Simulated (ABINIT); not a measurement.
LuC2: single point with PBE

Crystal: LuC2.

```
CELL_PARAMETERS angstrom
-1.77805 2.33675 2.43151
1.77805 -2.33675 2.43151
1.77805 2.33675 -2.43151
ATOMIC_POSITIONS crystal
Lu 0.01232 0.00096 0.01914
C 0.35061 0.49371 0.86118
C 0.64329 0.52460 0.15495
```

The cell comes from a database or a generator and needn't be the stable form of this composition.

The cell isn't the ideal one: atoms moved at random, drawn with an rms of 0.05 Å.

```yaml
Program: ABINIT 10.8.3 (patched build)
Task: single point
Functional: PBE
Potentials_or_basis: JTH PAW PBE v2.0
Cutoff: 626 eV
k_mesh: 9 × 9 × 9
Occupations: fermi-dirac, width 0.05 eV
Spin: no spin polarisation
```

| Quantity | Value |
| --- | --- |
| Pressure | 2.4 GPa |
| Largest force | 0.846 eV/Å |
| Band gap on the k mesh | none (metal or under the smearing width) |

Forces on the atoms (eV/Å):
```
Lu   0.067 -0.665  0.140
C    0.106 -0.014  0.333
C   -0.173  0.680 -0.474
```

Stress tensor (GPa, compression positive):
```
 1.73  1.00  0.00
 1.00  2.38 -0.69
 0.00 -0.69  3.09
```

Levels at points of the mesh, in eV from the Fermi level:
```tsv
k point	band 13	band 14	band 15	band 16	band 17	band 18	band 19	band 20
(0.00, 0.00, 0.00)	-4.95	-4.24	-2.91	-2.82	-2.35	-0.81	2.40	2.49
```

Run time: 20 min on 1 thread of Arm Neoverse V2, on a shared host, peak memory 0.56 GiB.

Caveat: the atomic spheres overlap. The run has no spin-orbit coupling, so splittings on Lu are missing.
